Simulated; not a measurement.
Gd2CCl2:

```
CELL_PARAMETERS angstrom
3.76330 0.00000 0.00000
-1.88165 3.25911 0.00000
0.00000 0.00000 9.45930
ATOMIC_POSITIONS crystal
Gd 0.66667 0.33333 0.64525
Gd 0.33333 0.66667 0.35475
Cl 0.66667 0.33333 0.16570
Cl 0.33333 0.66667 0.83430
C 0.00000 0.00000 0.50000
```

* Program: an electronic-structure code
* Task: relaxation of cell and atoms
* Functional: PBEsol
* Potentials or basis: built-in PAW
* Cutoff: 420 eV (not typed: the program's choice for these potentials)
* k mesh: 8 × 8 × 3
* Occupations: fermi-dirac, width 0.05 eV
* Spin: collinear spin, ferromagnetic start
* Starting moments: [7.0, 7.0, 0.0, 0.0, 0.0] μB

At the start: volume 23.20 Å³/atom.

Q: Where does the relaxation end?

A: It ends after 8 steps and the volume is 23.06 Å³/atom (-0.6 %); space group P-3m1 (No. 164, to 0.05 Å); moment 14.00 μB per cell.

The path:
| step | energy change (eV) | largest force (eV/Å) | volume (Å³) |
| --- | --- | --- | --- |
| 1 | 0.0000 | 0.4736 | 116.02 |
| 2 | -0.0533 | 0.1892 | 112.21 |
| 3 | -0.0576 | 0.0676 | 114.09 |
| 4 | -0.0584 | 0.0004 | 114.10 |
| 5 | -0.0585 | 0.0106 | 114.38 |
| 6 | -0.0584 | 0.0087 | 115.09 |
| 7 | -0.0583 | 0.0018 | 115.31 |
| 8 | -0.0582 | 0.0019 | 115.31 |

Final structure:
```
CELL_PARAMETERS angstrom
3.72002 0.00000 0.00000
-1.86001 3.22163 0.00000
0.00000 0.00000 9.62173
ATOMIC_POSITIONS crystal
Gd 0.66667 0.33333 0.64154
Gd 0.33333 0.66667 0.35846
Cl 0.66667 0.33333 0.17849
Cl 0.33333 0.66667 0.82151
C 0.00000 0.00000 0.50000
```

Caveat: the plane-wave basis is chosen anew once the cell has moved, so the energies of steps on either side of that aren't comparable; this functional lacks dispersion, which binds the layers, so the pressure and a relaxed spacing across them are unreliable; without U or exact exchange the f levels are misplaced, which can shift volumes; the PAW data sets come from PBE, with cores solved anew for the run's functional, which leaves a small shift of forces and pressure.

The PBEsol cell relaxation behind this (5 atoms in its input) took 1.7 min (wall time) on 2 threads of Arm Neoverse V1, with a peak memory of 0.53 GiB. Command: `dft run input.yaml --threads 2 --pin off --max-ram 5632MiB --backend cpu --events-out ev --progress --plain --runs-dir out`. The host was shared with other jobs. The program was a development build.
